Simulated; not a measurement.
## KTaO₃ (perovskite start) from one functional to the next

**Experimental background.**

From “Superconductivity in epitaxially grown LaVO3/KTaO3(111) heterostructures”, 2022, arxiv:2208.05712, for a bulk crystal of KTaO3: lattice constant a 3.989 Å.

The comparison with the calculation stands at the end.

The compound was started in one structure type and brought to zero pressure at each level (plane-wave PAW code unnamed, Gaussian smearing of 0.05 eV, scalar-relativistic unless SOC, spin–orbit coupling, is named).

The cell at PBE (neighbours within 15 % of each site's shortest distance, so a longer bond may be listed from one end only): Symmetry: Pm-3m, No. 221, cubic system. Conventional cell: a = 4.024 Å, b = 4.024 Å, c = 4.024 Å, α = 90.00°, β = 90.00°, γ = 90.00°. K (site symmetry m-3m) has 12 O at 2.85 Å as nearest neighbours. Ta (site symmetry m-3m) has 6 O at 2.01 Å as nearest neighbours. Around O (site symmetry 4/mmm) lie 2 Ta at 2.01 Å.

| level | cutoff (eV) | k-mesh | final group | a (Å) | V (Å³/atom) | gap (eV) | B0 (GPa) | E_f (eV/atom) |
| --- | --- | --- | --- | --- | --- | --- | --- | --- |
| PBE | 420 | 8×8×8 | Pm-3m | 4.024 | 13.04 | 2.16 | 188 | -2.66 |

Task: Predict the results of r²SCAN (500 eV, 6×6×6 mesh).

Result: final group Pm-3m, a (Å) 3.990, V (Å³/atom) 12.71, gap (eV) 2.63, B0 (GPa) 209, E_f (eV/atom) -2.93.

Volumes against PBE: r²SCAN −2.5 %. r²SCAN widens the gap by 0.46 eV over PBE, as meta-GGAs in the generalised Kohn–Sham scheme often do. The formation energy spans 0.27 eV/atom over the functionals (r²SCAN lowest, PBE highest); the spread holds the functional's effect on the elements as well as on the compound.

Measured a = 3.989 Å (quoted in “Superconductivity in epitaxially grown LaVO3/KTaO3(111) heterostructures”, 2022, arxiv:2208.05712); the levels miss it by +0.9 % (PBE), 0.0 % (r²SCAN). r²SCAN comes closest. The calculated cells are static, while the measured one holds zero-point and thermal expansion, usually some tenths of a per cent in a lattice constant.

The heavy elements are treated without spin–orbit coupling. The PAW datasets were made for PBE. The gaps are differences of one-electron levels. E_f is the formation energy from the elements run alike, at 0 K, without zero-point energy or any correction for the binding of gas molecules; it is good to about 0.01 eV/atom as a calculation.

All runs used the PAW datasets of the set soft_2.

Wall time of the runs with 5 atoms in the input, where recorded: PBE single point (8 runs), 0.97 to 13 s each on 4 threads of Arm Neoverse V2; r2SCAN single point (6 runs), 1.7 to 18 s each on 4 threads of Arm Neoverse V1. Launch command: `dft run input.yaml --threads 4 --pin off --max-ram 7168MiB --backend cpu --events-out ev --progress --plain --runs-dir out`. The times give a sense of scale, and aren't a controlled comparison. The hosts were shared, and the program was a development build.
